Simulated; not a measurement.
Crystal: RbAu.

```
Au Rb
1.0
     4.09800    0.00000    0.00000
     0.00000    4.09800    0.00000
     0.00000    0.00000    4.09800
Au Rb
1 1
Direct
  0.00000 0.00000 0.00000
  0.50000 0.50000 0.50000
```

Base run:

* Program: an electronic-structure code
* Functional: PBEsol
* Potentials or basis: built-in PAW
* Cutoff: 420 eV
* Density cutoff: 1680 eV
* k mesh: 7 × 7 × 7
* Occupations: fermi-dirac, width 0.05 eV
* Spin: no spin polarisation

Its results: pressure -0.8 GPa.

Q: The run is repeated on the same cell with these changes: functional from PBEsol to LDA. What comes out?

A: Pressure -2.3 GPa.

LDA binds more tightly than PBEsol, so the same cell stands under less pressure.

Caveats: the PAW data sets come from PBE, with cores solved anew for the run's functional, which leaves a small shift of forces and pressure.

Not every run made on this cell is shown here.

Time and hardware: of two timed runs behind this (inputs of 2 atoms), the shorter took 2.3 s of wall time and the longer 2.7 s, on 2 threads of Intel Xeon Platinum 8259CL (Skylake/Cascade Lake). The hosts were shared with other jobs. The program was a development build.
